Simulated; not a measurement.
Crystal: GeS2.

```
CELL_PARAMETERS angstrom
3.48735 0.00000 0.00000
0.00000 3.48735 0.00000
0.00000 0.00000 11.38043
ATOMIC_POSITIONS crystal
Ge 0.50000 0.50000 0.00000
Ge 0.00000 0.00000 0.50000
S 0.50000 0.00000 0.12346
S 0.50000 0.00000 0.62346
S 0.00000 0.50000 0.37654
S 0.00000 0.50000 0.87654
```

Measurements of this composition are mostly on another form, of space group No. 14.

Base run:

```yaml
Program: an electronic-structure code
Functional: r2SCAN
Potentials_or_basis: built-in PAW
Cutoff: "500 eV (not typed: the program's choice for these potentials)"
k_mesh: 8 × 8 × 3
Occupations: fermi-dirac, width 0.05 eV
Spin: no spin polarisation
```

Its results: band gap on the k mesh 1.53 eV, indirect (least direct gap 1.78 eV); pressure 0.1 GPa.

Question: The run is repeated on the same cell with these changes: functional from r2SCAN to LDA; cutoff from 500 eV (not typed: the program's choice for these potentials) to 420 eV (not typed: the program's choice for these potentials). What comes out?

Answer: Band gap on the k mesh 0.90 eV, indirect (least direct gap 1.15 eV); pressure -1.9 GPa.

r2SCAN gives the wider gap, since meta-GGAs in the generalised Kohn-Sham scheme recover part of the derivative discontinuity.

Caveats: the PAW data sets come from PBE, with cores solved anew for the run's functional, which leaves a small shift of forces and pressure.

Wall times with 6 atoms in the input: LDA band structure, 26 s; r2SCAN band structure, 47 s. They ran on one thread of Intel Xeon at 2.3 GHz. Launch command: `dft run input.yaml --threads 1 --pin off --max-ram 3584MiB --backend cpu --events-out ev --progress --plain --runs-dir out`. Each time covers all that its run computed. The hosts were shared, so the times are rough. The program was a development build.
